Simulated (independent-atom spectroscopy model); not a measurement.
**Neutron scattering length density of Mg₂Ge**

Material: Mg₂Ge, density 3.104 g/cm³ (from a cell in the Crystallography Open Database). Computed from tabulated neutron scattering lengths and cross sections; absorption goes as the wavelength, and magnetic scattering is left out.

Wavelength 2.36 Å.

* Scattering length density: 2.92 × 10⁻⁶ Å⁻²
* Critical q: 0.0121 Å⁻¹
* Absorption coefficient: 0.0471 cm⁻¹
* Incoherent coefficient: 0.00524 cm⁻¹
* N × coherent cross section (no crystal structure): 0.242 cm⁻¹
* 1/e length, absorption and incoherent: 191 mm
* X-ray scattering length density at Cu Kα (rₑNΣf₁, Henke): 24.0 × 10⁻⁶ Å⁻²
